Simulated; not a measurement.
## EuMg2Bi2

Method: PBE+U (U_eff = 6 eV on Eu 4f), scalar-relativistic; collinear spin; PAW, 420 eV, Γ-centred 6×6×4 mesh, 0.05 eV Gaussian smearing. The datasets are the program's generated set soft_2.

```xyz
5
Lattice="4.8447 0.0000 0.0000 -2.4223 4.1956 0.0000 0.0000 0.0000 7.9131" Properties=species:S:1:pos:R:3 pbc="T T T"
Eu    0.0000    0.0000    0.0000
Mg    2.4223    1.3985    4.9632
Mg    0.0000    2.7971    2.9499
Bi    2.4223    1.3985    1.9699
Bi    0.0000    2.7971    5.9432
```

The chain of runs began from a measured cell (COD), expanded in volume.

Magnetic state: ferromagnetic, site spin moments Eu 6.96 μB.

The run above is the reference. The same cell was run again with other input settings; several of them aren't fit for production, so the rows show the settings' effect and aren't properties of the material.

| keys changed | outcome | ΔE (meV/atom) | P (GPa) | gap on the mesh (eV) | cell moment (μB) | largest force component (eV/Å) | SCF iterations | rough core-seconds | new warnings |
| --- | --- | --- | --- | --- | --- | --- | --- | --- | --- |
| none (reference) | converged | 0.0 | 0.0 | 0.19 | 7.00 | 0.001 | – | – | – |
| scf.lower_state_search: "light" | converged | 0.0 | 0.0 | 0.19 | 7.00 | 0.001 | 13 | 50 | – |
| scf.convergence.dr2_threshold: 1e-09 | converged | 0.0 | 0.0 | 0.19 | 7.00 | 0.001 | 15 | 50 | stress scf threshold loose |

ΔE is the energy with the smearing extrapolated to zero. It is left out where the change alters the Hamiltonian or the spin treatment. The varied runs start from atomic densities (corrected by the program's trained start where that serves), with the default search for lower states unless a row changes it, while the reference went on from a saved state, so a magnet may end in another state whatever the setting.

**Question.** What happens with these changes: hamiltonian.dispersion: "d3bj"; kpoints.mp_grid.grid: [6, 6, 4] → [3, 3, 2]?

**Answer.** outcome converged, P (GPa) -1.6, gap on the mesh (eV) 0.17, cell moment (μB) 7.00, largest force component (eV/Å) 0.036, SCF iterations 13, rough core-seconds 17.

The pair part of a dispersion correction pulls inward (a three-body part mostly pushes out), and in metals and ionic crystals with large ions it often overbinds.

6 further runs (cut off, refused for memory, with changed atoms or starts, or in doubt) are left out.

Of the reference: No spin–orbit coupling, a notable omission for heavy elements. The run wasn't fully tested for a lower electronic state. Site moments are of spin, integrated over atomic spheres. Spin–orbit coupling shifts the heavy anion's p levels by more than this gap and may close it. Only parallel moments were tried, so the real magnetic order may be another. The relaxed cell is 4 % larger in volume than the cell of this structure in the Crystallography Open Database (30.90 Å³/atom, 2011).

Hardware used for the timed runs behind this: 4 threads of Arm Neoverse V2. The hosts were shared, and the program was a development build.
